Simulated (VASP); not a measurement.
# Nb3Si (Pm-3m) in VASP: notebook

Runs on Nb3Si. Level: PBE. Tasks: single point.

Everything below comes from runs of VASP 6.6.1. Logs are shortened: lines on timing, memory, paths and dates and some standing lists are left out, and cuts for length are marked.

### 1 Starting point

Symmetry: Pm-3m, No. 221, cubic system. The conventional cell has a = 4.220 Å, b = 4.220 Å, c = 4.220 Å, α = 90.00°, β = 90.00°, γ = 90.00°. Nb (site symmetry 4/mmm) is surrounded by 8 Nb at 2.98 Å and 4 Si at 2.98 Å. Si (site symmetry m-3m) has 12 Nb at 2.98 Å as nearest neighbours.

### 2 Single point, PBE

The input, INCAR:

```
PREC = Accurate
ENCUT = 520
EDIFF = 1E-6
ISMEAR = -1
SIGMA = 0.15
LREAL = False
LASPH = True
NELM = 100
ALGO = Normal
ISIF = 2
LWAVE = False
LCHARG = False
GGA = PE
NBANDS = 30
```

The input, KPOINTS:

```
regular mesh
0
Gamma
  6 6 6
```

The input, POSCAR:

```
Nb3Si
1.0
    4.2200000000      0.0000000000      0.0000000000
    0.0000000000      4.2200000000      0.0000000000
    0.0000000000      0.0000000000      4.2200000000
Nb Si
3 1
Direct
    0.0000000000      0.5000000000      0.5000000000
    0.5000000000      0.0000000000      0.5000000000
    0.5000000000      0.5000000000      0.0000000000
    0.0000000000      0.0000000000      0.0000000000
```

Potentials or basis: VASP PAW PBE potentials, release 64 (Nb_sv, Si).

On the command line:

```bash
$ cat potpaw_PBE.64/Nb_sv/POTCAR potpaw_PBE.64/Si/POTCAR > POTCAR
$ mpirun -np 1 vasp_std > vasp.out
```

OUTCAR:

```text
PREC = Accurate
   ENCUT = 520
   EDIFF = 1E-6
   ISMEAR = -1
   LREAL = False
   LASPH = True
   NELM = 100
   ISIF = 2
   GGA = PE

 ion  position               nearest neighbor table
   1  0.000  0.500  0.500-   2 2.98   3 2.98   4 2.98   3 2.98   4 2.98   2 2.98   4 2.98   4 2.98
                             2 2.98   3 2.98   3 2.98   2 2.98
   2  0.500  0.000  0.500-   1 2.98   3 2.98   4 2.98   3 2.98   4 2.98   1 2.98   3 2.98   3 2.98
                             1 2.98   4 2.98   4 2.98   1 2.98
   3  0.500  0.500  0.000-   1 2.98   2 2.98   4 2.98   1 2.98   2 2.98   2 2.98   4 2.98   2 2.98
                             1 2.98   4 2.98   1 2.98   4 2.98
   4  0.000  0.000  0.000-   1 2.98   2 2.98   3 2.98   1 2.98   2 2.98   1 2.98   3 2.98   1 2.98
                             2 2.98   3 2.98   2 2.98   3 2.98

  LATTYP: Found a simple cubic cell.
 ALAT       =     4.2200000000

  Lattice vectors:

 A1 = (   4.2200000000,   0.0000000000,   0.0000000000)
 A2 = (   0.0000000000,   4.2200000000,   0.0000000000)
 A3 = (   0.0000000000,   0.0000000000,   4.2200000000)

Analysis of symmetry for initial positions (statically):
=====================================================================
 Subroutine PRICEL returns:
 Original cell was already a primitive cell.

 Routine SETGRP: Setting up the symmetry group for a
 simple cubic supercell.

 Subroutine GETGRP returns: Found 48 space group operations
 (whereof 48 operations were pure point group operations)
 out of a pool of 48 trial point group operations.

The static configuration has the point symmetry O_h .

Analysis of symmetry for dynamics (positions and initial velocities):
=====================================================================
 Subroutine PRICEL returns:
 Original cell was already a primitive cell.

 Routine SETGRP: Setting up the symmetry group for a
 simple cubic supercell.

 Subroutine GETGRP returns: Found 48 space group operations
 (whereof 48 operations were pure point group operations)
 out of a pool of 48 trial point group operations.

The dynamic configuration has the point symmetry O_h .

 Subroutine INISYM returns: Found 48 space group operations
 (whereof 48 operations are pure point group operations),
 and found     1 'primitive' translations

----------------------------------------------------------------------------------------

                                     Primitive cell

  volume of cell :      75.1514

  direct lattice vectors                    reciprocal lattice vectors
     4.220000000  0.000000000  0.000000000     0.236966825  0.000000000  0.000000000
     0.000000000  4.220000000  0.000000000     0.000000000  0.236966825  0.000000000
     0.000000000  0.000000000  4.220000000     0.000000000  0.000000000  0.236966825

  length of vectors
     4.220000000  4.220000000  4.220000000     0.236966825  0.236966825  0.236966825

  position of ions in fractional coordinates (direct lattice)
     0.000000000  0.500000000  0.500000000
     0.500000000  0.000000000  0.500000000
     0.500000000  0.500000000  0.000000000
     0.000000000  0.000000000  0.000000000

  ion indices of the primitive-cell ions
   primitive index   ion index
                 1           1
                 2           2
                 3           3
                 4           4

----------------------------------------------------------------------------------------

 KPOINTS: regular mesh

Automatic generation of k-mesh.
 Grid dimensions read from file:
 generate k-points for:    6    6    6

 Generating k-lattice:

  Cartesian coordinates                     Fractional coordinates (reciprocal lattice)
     0.039494471  0.000000000  0.000000000     0.166666667  0.000000000  0.000000000
     0.000000000  0.039494471  0.000000000     0.000000000  0.166666667  0.000000000
     0.000000000  0.000000000  0.039494471     0.000000000  0.000000000  0.166666667

  Length of vectors
     0.039494471  0.039494471  0.039494471

  Shift w.r.t. Gamma in fractional coordinates (k-lattice)
     0.000000000  0.000000000  0.000000000

 Subroutine IBZKPT returns following result:
 ===========================================

 Found     20 irreducible k-points:

 Following reciprocal coordinates:
            Coordinates               Weight
  0.000000  0.000000  0.000000      1.000000
  0.166667  0.000000  0.000000      6.000000
  0.333333  0.000000  0.000000      6.000000
  0.500000  0.000000  0.000000      3.000000
  0.166667  0.166667  0.000000     12.000000
  0.333333  0.166667  0.000000     24.000000
[... 12 lines left out ...]
  0.500000  0.500000  0.333333      6.000000
  0.500000  0.500000  0.500000      1.000000
   k-points           NKPTS =     20   k-points in BZ     NKDIM =     20   number of bands    NBANDS=     30
   number of dos      NEDOS =    301   number of ions     NIONS =      4
   total plane-waves  NPLWV =  32768
   dimension x,y,z NGX =    32 NGY =   32 NGZ =   32
   dimension x,y,z NGXF=    64 NGYF=   64 NGZF=   64
   ions per type =               3   1
   NGX,Y,Z   is equivalent  to a cutoff of  12.61, 12.61, 12.61 a.u.
   NGXF,Y,Z  is equivalent  to a cutoff of  25.21, 25.21, 25.21 a.u.
 SYSTEM =  unknown system
   PREC   = accura    normal or accurate (medium, high low for compatibility)
   ISTART =      0    job   : 0-new  1-cont  2-samecut
   ICHARG =      2    charge: 1-file 2-atom 10-const
   ISPIN  =      1    spin polarized calculation?
   LNONCOLLINEAR =      F non collinear calculations
   LSORBIT =      F    spin-orbit coupling
   LASPH  =      T    aspherical Exc in radial PAW
   ENCUT  =  520.0 eV  38.22 Ry    6.18 a.u.   7.85  7.85  7.85*2*pi/ulx,y,z
   NELM   =    100;   NELMIN=  2; NELMDL= -5     # of ELM steps
   EDIFF  = 0.1E-05   stopping-criterion for ELM
   LREAL  =      F    real-space projection
   EDIFFG = 0.1E-04   stopping-criterion for IOM
   NSW    =      0    number of steps for IOM
   IBRION =     -1    ionic relax: 0-MD 1-quasi-New 2-CG
   NFREE  =      0    steps in history (QN), initial steepest desc. (CG)
   ISIF   =      2    stress and relaxation
   ISYM   =      2    0-nonsym 1-usesym 2-fastsym
   POTIM  = 0.5000    time-step for ionic-motion
   TEBEG  =    0.0;   TEEND  =   0.0 temperature during run
   PSTRESS=    0.0 pullay stress
   NELECT =      43.0000    total number of electrons
   NUPDOWN=      -1.0000    fix difference up-down
   EMIN   =  10.00;   EMAX   =-10.00  energy-range for DOS
   EFERMI =   0.00;   METHOD = LEGACY
   ISMEAR =    -1;   SIGMA  =   0.15  broadening in eV -4-tet -1-fermi 0-gaus
   EFERMI_NEDOS =   21; number of points for ismear=-14 and -15
   IALGO  =     38    algorithm
   IMIX   =      4    mixing-type and parameters
     AMIX     =   0.40;   BMIX     =  1.00
     AMIX_MAG =   1.60;   BMIX_MAG =  1.00
  volume/ion in A,a.u.               =      18.79       126.79
  Fermi-wavevector in a.u.,A,eV,Ry     =   1.359101  2.568329 25.132092  1.847157
  Thomas-Fermi vector in A             =   2.485878
   LORBIT       =      0    0 simple, 1 ext, 2 COOP (PROOUT), +10 PAW based schemes
   GGA     = PE    functional components
   LHFCALC =     F    Hartree Fock is set to
   AEXX    =    0.0000 exact exchange contribution
   IVDW    =     0    specifies the selected vdW correction
   LEPSILON=     F    determine dielectric tensor
   LRPA    =     F    only Hartree local field effects (RPA)
 non-spin polarized calculation
  energy-cutoff  :      520.00
  volume of cell :       75.15
 maximum number of plane-waves:      2048
 NGX is ok and might be reduce to    32
   NGX = 15   NGY = 15   NGZ = 15

 number of electron      43.0000007 magnetization

 Free energy of the ion-electron system (eV)
  ---------------------------------------------------
  ext. energy  EPLUGINS =         0.00000000
  ---------------------------------------------------
  free energy    TOTEN  =       -36.78466633 eV

  energy without entropy =      -36.49118468  energy(sigma->0) =      -36.63792550

 E-fermi :   9.9375     XC(G=0): -11.7597

 val. band max:        9.9255877058   @ k =   0.5000   0.3333   0.0000
 cond. band min:       9.9423464434   @ k =   0.5000   0.3333   0.3333
 fundamental gap:      0.0167587377
 Fermi energy:         9.9375215243

 k-point     1 :       0.0000    0.0000    0.0000
  band No.  band energies     occupation
      1     -44.9277      2.00000
      2     -44.7383      2.00000
      3     -44.7383      2.00000
      4     -21.2666      2.00000
      5     -21.2666      2.00000
      6     -21.2666      2.00000
[... 22 lines left out ...]
     29      14.4074      0.00000
     30      15.0784      0.00000

 k-point     2 :       0.1667    0.0000    0.0000
  band No.  band energies     occupation
      1     -44.9165      2.00000
      2     -44.7495      2.00000
      3     -44.7381      2.00000
      4     -21.2374      2.00000
      5     -21.2374      2.00000
      6     -21.2231      2.00000
[... 22 lines left out ...]
     29      13.9608      0.00000
     30      14.2294      0.00000

 k-point     3 :       0.3333    0.0000    0.0000
  band No.  band energies     occupation
      1     -44.8877      2.00000
      2     -44.7784      2.00000
      3     -44.7379      2.00000
      4     -21.1658      2.00000
      5     -21.1658      2.00000
      6     -21.1048      2.00000
[... 22 lines left out ...]
     29      13.4966      0.00000
     30      14.0647      0.00000

 k-point     4 :       0.5000    0.0000    0.0000
  band No.  band energies     occupation
      1     -44.8646      2.00000
      2     -44.8016      2.00000
      3     -44.7377      2.00000
      4     -21.1164      2.00000
      5     -21.1164      2.00000
      6     -20.9945      2.00000
[... 484 lines left out ...]
     29      13.3111      0.00000
     30      13.9349      0.00000

 k-point    19 :       0.5000    0.5000    0.3333
  band No.  band energies     occupation
      1     -44.8003      2.00000
      2     -44.8003      2.00000
      3     -44.8003      2.00000
      4     -21.4007      2.00000
      5     -21.2555      2.00000
      6     -21.2082      2.00000
[... 22 lines left out ...]
     29      12.9969      0.00000
     30      14.2452      0.00000

 k-point    20 :       0.5000    0.5000    0.5000
  band No.  band energies     occupation
      1     -44.8001      2.00000
      2     -44.8001      2.00000
      3     -44.8001      2.00000
      4     -21.4585      2.00000
      5     -21.2544      2.00000
      6     -21.2544      2.00000
[... 22 lines left out ...]
     29      12.5785      0.00000
     30      14.4887      0.00000

------------------------ aborting loop because EDIFF is reached ----------------------------------------

  FORCE on cell =-STRESS in cart. coord.  units (eV):
  Direction    XX          YY          ZZ          XY          YZ          ZX
  --------------------------------------------------------------------------------------
  -------------------------------------------------------------------------------------
  Total       -7.2246545     -7.2246545     -7.2246545      0.0000000     -0.0000000      0.0000000
  in kB     -154.0246799   -154.0246799   -154.0246799      0.0000000     -0.0000000      0.0000000
  external PRESSURE =    -154.0246799 kB  Pullay stress =       0.0000000 kB

 VOLUME and BASIS-vectors are now :
 -----------------------------------------------------------------------------
  energy-cutoff  :      520.00
  volume of cell :       75.15
      direct lattice vectors                 reciprocal lattice vectors
     4.220000000  0.000000000  0.000000000     0.236966825  0.000000000  0.000000000
     0.000000000  4.220000000  0.000000000     0.000000000  0.236966825  0.000000000
     0.000000000  0.000000000  4.220000000     0.000000000  0.000000000  0.236966825

 POSITION                                       TOTAL-FORCE (eV/Angst)
 -----------------------------------------------------------------------------------
      0.00000      2.11000      2.11000         0.000000      0.000000      0.000000
      2.11000      0.00000      2.11000         0.000000      0.000000      0.000000
      2.11000      2.11000      0.00000         0.000000      0.000000      0.000000
      0.00000      0.00000      0.00000         0.000000      0.000000      0.000000
 -----------------------------------------------------------------------------------
    total drift:                                0.000000     -0.000000     -0.000000

  FREE ENERGIE OF THE ION-ELECTRON SYSTEM (eV)
  ---------------------------------------------------
  free  energy   TOTEN  =       -36.7846663309 eV

  energy  without entropy=      -36.4911846779  energy(sigma->0) =      -36.63792550
```

Run time: 22 s. Hardware: 1 thread of Intel Xeon 6975P-C (Granite Rapids), shared host; peak memory 0.19 GiB.

Results:

```yaml
Free_energy: -36.7847 eV
Pressure: -15.4 GPa
Band_gap_on_the_k_mesh: none (metal or under the smearing width)
```

Caveat: so large a pressure means that the cell lies far from this level's equilibrium, or that cutoff or potentials fall short.

### 3 Single point, PBE

The input, INCAR:

```
SYSTEM = Nb3Si
PREC     = Accurate       ! precision mode
ENCUT    = 520            ! plane-wave cutoff, eV
EDIFF    = 1E-7           ! SCF threshold, eV
ISMEAR   = -1             ! smearing method
SIGMA    = 0.15           ! smearing width, eV
LREAL    = .False.        ! projectors in reciprocal space
LASPH    = .True.         ! aspherical terms in the spheres
NELM     = 100            ! most SCF steps
ALGO     = Fast           ! electronic algorithm
ISIF     = 2              ! what is computed and relaxed
LWAVE    = .False.        ! write WAVECAR
LCHARG   = .True.         ! write CHGCAR
GGA      = PE             ! functional
LELF     = .True.         ! ELF
LVHAR    = .True.       
NBANDS   = 30             ! bands
```

The input, KPOINTS:

```
regular mesh
0
Gamma
  6 6 6
  0 0 0
```

POSCAR is that of step 2.

Potentials or basis: VASP PAW PBE potentials, release 64 (Nb_sv, Si).

On the command line:

```bash
$ cat potpaw_PBE.64/Nb_sv/POTCAR potpaw_PBE.64/Si/POTCAR > POTCAR
$ mpirun -np 1 vasp_std > vasp.out
```

Wall time 51 s (1 thread of Intel Xeon 6975P-C (Granite Rapids), shared host); peak memory 0.19 GiB.

It converged, with:

```
Free energy            : -36.7847 eV
Pressure               : -15.4 GPa
Band gap on the k mesh : none (metal or under the smearing width)
```

Levels at points of the mesh, in eV from the Fermi level:
```csv
k point,band 20,band 21,band 22,band 23,band 24,band 25
"(0.00, 0.00, 0.00)",-0.44,-0.44,-0.44,1.36,1.36,1.36
"(0.50, 0.00, 0.00)",-0.07,-0.07,0.19,0.21,1.20,1.48
"(0.50, 0.50, 0.00)",-1.09,0.02,0.02,0.89,1.23,1.23
"(0.50, 0.50, 0.50)",-0.11,-0.11,-0.11,1.22,1.22,1.22
```

Caveat: so large a pressure means that the cell lies far from this level's equilibrium, or that cutoff or potentials fall short.
